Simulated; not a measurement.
CO on a (111) slab of ZrN (Fm-3m (No. 225)), 6 planes, outer planes Zr (top) and N (bottom), 1 a cell of 36.0 Å², relaxed and still whole (its atoms last):

```
CELL_PARAMETERS angstrom
6.44759 0.00000 0.00000
-3.22380 5.58378 0.00000
0.00000 0.00000 25.73055
ATOMIC_POSITIONS crystal
N 0.16667 0.33333 0.31091
N 0.16667 0.83333 0.31091
N 0.66667 0.33333 0.31091
N 0.66667 0.83333 0.31091
Zr 0.33333 0.16667 0.36206
Zr 0.33333 0.66667 0.36206
Zr 0.83333 0.16667 0.36206
Zr 0.83333 0.66667 0.36206
N 0.50000 0.50000 0.41321
N 0.50000 0.00000 0.41321
N 0.00000 0.50000 0.41321
N 0.00000 0.00000 0.41321
Zr 0.66704 0.33408 0.46626
Zr 0.66704 0.83296 0.46626
Zr 0.16667 0.33333 0.46614
Zr 0.16592 0.83296 0.46626
N 0.83333 0.66667 0.51627
N 0.83726 0.16863 0.51599
N 0.33137 0.66274 0.51599
N 0.33137 0.16863 0.51599
Zr 0.00078 0.49922 0.56670
Zr 0.00078 0.00157 0.56670
Zr 0.49843 0.49922 0.56670
Zr 0.50000 0.00000 0.56554
C 0.50000 0.00000 0.65164
O 0.50000 0.00000 0.69681
```

Level of theory: DFT PBE+D3(BJ), scalar-relativistic, plane waves, PAW. Settings: cutoff 420 eV, Γ-centred mesh 4×4×1 on the computed 26-atom cell, Gaussian smearing of 0.10 eV; no spin polarisation. The cell repeats along c with a dipole correction in the vacuum.

It binds with 1.63 eV a molecule against the clean slab and the free molecule (no zero-point or thermal terms); its shortest contact is C–Zr 2.21 Å. Take first-order desorption with no barrier to adsorption, no reaction on the face and an assumed prefactor of 10^13 s⁻¹.

Q: How long does a molecule stay at 300 K?

A: τ = ν⁻¹·exp(E/k_BT) with k_BT = 0.0259 eV: E/k_BT = 63.1, so τ ≈ 2×10^14 s. It doesn't desorb at this temperature.

Q: Where does its peak lie in a desorption experiment heated at 5 K/s?

A: The peak obeys E/(k_B·T_p²) = (ν/β)·exp(−E/k_BT_p). Solving gives T_p ≈ 605 K (E/k_BT_p = 31.3). An error of 0.1 eV in E moves it by about 37 K, and larger molecules have larger prefactors, which lowers it.

The molecule may also break up before it leaves, which wasn't tried.

Wall times, where recorded: PBE+D3(BJ) cell relaxation (2 atoms), 3.6 s on 4 threads; PBE+D3(BJ) single point (3 runs, 2 to 26 atoms), 2.3 to 53 s each on 4 threads; PBE+D3(BJ) relaxation (4 runs, 2 to 26 atoms), 44 s to 13 min each on 1 to 4 threads. They ran on Arm Neoverse V1 (where recorded). Launch command of the longest: `dft run input.yaml --threads 4 --pin off --max-ram 10240MiB --backend cpu --events-out ev --progress --plain --runs-dir out`. The times give a sense of scale, and aren't a controlled comparison. Some hosts were shared with other jobs. The program was a development build.
